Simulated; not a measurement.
# SbAs: the effect of functional

SbAs:

```
Sb As
1.0
     2.03271    1.17359    3.71659
    -2.03271    1.17359    3.71659
     0.00000   -2.34718    3.71659
Sb As
1 1
Direct
  0.77090 0.77090 0.77090
  0.22910 0.22910 0.22910
```

The cell is a database's computed one.

Alike in all runs:

* Program: an electronic-structure code
* Task: band structure
* Potentials or basis: all-electron LAPW, scalar-relativistic
* Cutoff: 251 eV (chosen from the basis error)
* Basis error allowed: 0.001 eV/atom
* k mesh: 8 × 8 × 8
* Occupations: fermi-dirac, width 0.05 eV
* Spin: no spin polarisation

Question: One run gave: pressure -1.7 GPa. Which functional did it use?
A. LDA
B. PBEsol
C. r2SCAN

Answer: B.

| functional | pressure (GPa) |
| --- | --- |
| PBEsol | -1.7 |
| LDA | -3.0 |
| r2SCAN | -0.2 |

Cost: 3 timed runs behind this (inputs of 2 atoms) took 25 to 52 s of wall time each, on one thread of Arm Neoverse V1 or Arm Neoverse V2. The hosts were shared, and the program was a development build.
